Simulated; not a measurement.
H2O on the (110) surface of ZnSe, space group F-43m (No. 216) (top face towards +c; held atoms: 1, 2, 3, 4, 5, 6, 7, 8), one molecule per 46.5 Å². Starting structure (upright, lowest atom H over a top Se site; the molecule's atoms stand last):

```xyz
19
Lattice="8.1060 0.0000 0.0000 0.0000 5.7318 0.0000 0.0000 0.0000 25.6456" Properties=species:S:1:pos:R:3 pbc="T T T"
Zn    2.0265    2.8659    8.0000
Zn    6.0795    2.8659    8.0000
Se    4.0530    1.4330    8.0000
Se    0.0000    1.4330    8.0000
Zn    4.0530    0.0000   10.0265
Zn    0.0000    0.0000   10.0265
Se    6.0795    4.2989   10.0265
Se    2.0265    4.2989   10.0265
Zn    6.0795    2.8830   12.1542
Zn    2.0265    2.8830   12.1542
Se    0.0000    1.4519   12.0597
Se    4.0530    1.4519   12.0597
Zn    0.0000   -0.3886   13.6160
Zn    4.0530   -0.3886   13.6160
Se    2.0265    4.1945   14.2344
Se    6.0795    4.1945   14.2344
O     5.6463    3.7706   17.5874
H     6.0795    4.1945   16.8044
H     6.0795    4.1945   18.3705
```

Level of theory: DFT PBE, scalar-relativistic, plane waves, PAW. Cutoff 420 eV; k points 2×3×1 on the computed 19-atom cell (Γ-centred); Gaussian smearing, width 0.05 eV; no spin polarisation. A dipole correction removes the field between periodic images along c.

E_ads is per molecule, from the clean relaxed slab and the free relaxed molecule; negative means bound; no zero-point or thermal terms, forces under 0.04 eV/Å, and the free molecule is spin-polarised where open-shell. Heights count from the highest slab atom.

Task: What does it relax to?

Result: E_ads = -0.58 eV; the molecule stays whole. Final structure after 43 steps:

```yaml
crystal:
  lattice:
    - [8.10605, 0.00000, 0.00000]
    - [0.00000, 5.73184, 0.00000]
    - [0.00000, 0.00000, 25.64563]
  atoms:
    - { symbol: Zn, position: [0.25000, 0.50000, 0.31194] }
    - { symbol: Zn, position: [0.75000, 0.50000, 0.31194] }
    - { symbol: Se, position: [0.50000, 0.25000, 0.31194] }
    - { symbol: Se, position: [0.00000, 0.25000, 0.31194] }
    - { symbol: Zn, position: [0.50000, 0.00000, 0.39096] }
    - { symbol: Zn, position: [0.00000, 0.00000, 0.39096] }
    - { symbol: Se, position: [0.75000, 0.75000, 0.39096] }
    - { symbol: Se, position: [0.25000, 0.75000, 0.39096] }
    - { symbol: Zn, position: [0.74776, 0.50304, 0.47300] }
    - { symbol: Zn, position: [0.25394, 0.50366, 0.47321] }
    - { symbol: Se, position: [0.00086, 0.25145, 0.47156] }
    - { symbol: Se, position: [0.50068, 0.25121, 0.46901] }
    - { symbol: Zn, position: [0.00137, 0.92585, 0.53209] }
    - { symbol: Zn, position: [0.50148, 0.97343, 0.54143] }
    - { symbol: Se, position: [0.25509, 0.73159, 0.55511] }
    - { symbol: Se, position: [0.74757, 0.73107, 0.55491] }
    - { symbol: O, position: [0.50309, 0.24362, 0.60281] }
    - { symbol: H, position: [0.59784, 0.34750, 0.59728] }
    - { symbol: H, position: [0.40831, 0.34788, 0.59782] }
```

Each end is the local minimum that its start leads to. This functional has no dispersion correction, so weak binding is underestimated.

Cost: 6 runs of about 44 core-minutes in all, on Intel Xeon 6975P-C (Granite Rapids) (shared hosts).